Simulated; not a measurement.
CsBr under strong compression

```
Cs Br
1.0
     0.00000    3.66104    3.66104
     3.66104    0.00000    3.66104
     3.66104    3.66104    0.00000
Cs Br
1 1
Direct
  0.00000 0.00000 0.00000
  0.50000 0.50000 0.50000
```

The base volume is that of a database entry, so it needn't be at zero pressure; the structure needn't be the stable phase, at rest or compressed.

Its volume is scaled at fixed shape and fractional positions.

All numbers are PBE results (scalar-relativistic) from the program, with a Γ-centred 7×7×7 k mesh, Fermi–Dirac smearing of 0.03 eV, no spin polarisation. Methods: LAPW: all electrons, basis error target 1 meV/atom; PAW: frozen-core files, cutoff 420 eV; norm-conserving: pseudopotentials, cutoff 680 eV.

Energies are extrapolated to zero smearing and count from the unscaled cell; pressure is positive in compression; gaps take the mesh and a band path. No temperature or zero-point motion is included.

Spin–orbit coupling is left out, which matters for the heavy atoms.

| V/V0 | V (Å³/atom) | P LAPW (GPa) | ΔE LAPW (eV/atom) | P PAW − LAPW (GPa) | ΔE PAW − LAPW (meV/atom) | gap (eV) |
| --- | --- | --- | --- | --- | --- | --- |
| 1.00 | 49.07 | 0.31 | 0.000 | 0.00 | 0.0 | 4.34 |
| 0.80 | 39.26 | 4.95 | 0.133 | 0.00 | 0.2 | 4.71 |
| 0.75 | 36.80 | 7.36 | 0.226 | 0.00 | 0.2 | 4.47 |
| 0.70 | 34.35 | 10.72 | ? | 0.01 | 0.3 | 4.14 |

**Question.** Fill in "ΔE LAPW (eV/atom)" for the row "0.70".

**Answer.** 0.363.

**Question.** From the table, what is the rise of the enthalpy H = E + pV up to the last row, and how stiff is the crystal between the last two rows?

**Answer.** ΔH = 0.363 eV + (10.72 GPa × 34.35 Å³ − 0.31 GPa × 49.07 Å³) × 0.006242 eV/(GPa·Å³) = 2.57 eV/atom, of which pV makes 86 %. The mean bulk modulus there is −ΔP/Δln V = 48.7 GPa.

**Question.** At the smallest volume, how far does norm-conserving lie from LAPW in pressure?

**Answer.** norm-conserving: +0.01 GPa, on a LAPW pressure of 10.72 GPa.

Timing: 9 timed runs behind this (inputs of 2 atoms) needed 2.8 to 12 s of wall time each (median 4.8 s), on one thread of Arm Neoverse V1. Launch command: `dft run input.yaml --threads 1 --pin off --max-ram 2048MiB --backend cpu --events-out ev --progress --plain --runs-dir out`. The hosts were shared, so the times are rough. The program was a development build.
